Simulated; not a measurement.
TiAu

Level of theory: DFT, r²SCAN, scalar-relativistic, no spin polarisation; plane waves to 500 eV with PAW datasets, Γ-centred 8×12×8 mesh, 0.05 eV Gaussian smearing. The datasets are the program's generated set soft_2.

```yaml
crystal:
  lattice:
    - [4.69093, 0.00000, 0.00000]
    - [0.00000, 2.87454, 0.00000]
    - [0.00000, 0.00000, 4.93460]
  atoms:
    - { symbol: Au, position: [0.25000, 0.50000, 0.31554] }
    - { symbol: Au, position: [0.75000, 0.50000, 0.68446] }
    - { symbol: Ti, position: [0.25000, 0.00000, 0.80793] }
    - { symbol: Ti, position: [0.75000, 0.00000, 0.19207] }
```

The chain of runs began from a structure of the Materials Project database, expanded in volume; all values here are this work's own. Such entries can be computed or ordered models and not known phases.

The cell has space group Pmma (read at 0.01 Å). In it the stress is -0.05, -0.06, -0.06, 0.00, 0.00, 0.00 GPa and the largest force component 0.001 eV/Å. Each change below starts from this cell, without further relaxation. Stress is in GPa, positive in compression, in the order xx, yy, zz, yz, xz, xy; energies are counted from the cell above and are free energies with the smearing's entropy, which match forces and stress in a metal.

Q: One atom was moved along a Cartesian axis, and these forces appeared. Which atom, and about how far?
| atom | Fx (eV/Å) | Fy | Fz |
| --- | --- | --- | --- |
| Au1 | 0.000 | 0.000 | -0.140 |
| Au2 | 0.000 | 0.000 | 0.043 |
| Ti3 | 0.000 | 0.000 | 0.089 |
| Ti4 | 0.000 | 0.000 | 0.008 |

A: Atom 1 (Au) is moved by 0.02 Å along z; the energy changes by 1.4 meV per cell.

Q: A single strain component, atoms carried along, gave the stress -2.72, -3.57, -2.77, 0.00, 0.00, 0.00. Which component, and about how large?

A: An engineering strain of 2 % in yy; the energy changes by 15.6 meV per cell.

Q: All atoms and the cell are disturbed at random:
```xyz
4
Lattice="4.6304 0.0197 0.0040 0.0121 2.8690 0.0049 0.0042 0.0084 4.9090" Properties=species:S:1:pos:R:3 pbc="T T T"
Au    1.2637    1.4305    1.6779
Au    3.3519    1.4385    3.3567
Ti    1.2467   -0.0778    3.8692
Ti    3.4190    0.1341    0.9271
```
Give the energy change, the stress and the forces.

A: 560.9 meV per cell; stress 10.44, 9.07, 9.08, 2.43, -0.08, -1.83 GPa.
```
atom  Fx (eV/Å)      Fy      Fz
 Au1     -1.816   0.054  -1.904
 Au2      2.457   0.007   0.386
 Ti3     -1.809   0.319   1.716
 Ti4      1.168  -0.380  -0.198
```

Spin–orbit coupling, which matters for such heavy elements, is left out.

Run times: 4 timed runs behind this (r2SCAN single point; inputs of 4 atoms) took 12 to 59 s of wall time each, on 4 threads of Arm Neoverse V2. Launch command: `dft run input.yaml --threads 4 --pin off --max-ram 7168MiB --backend cpu --events-out ev --progress --plain --runs-dir out`. The hosts were shared, and the program was a development build.
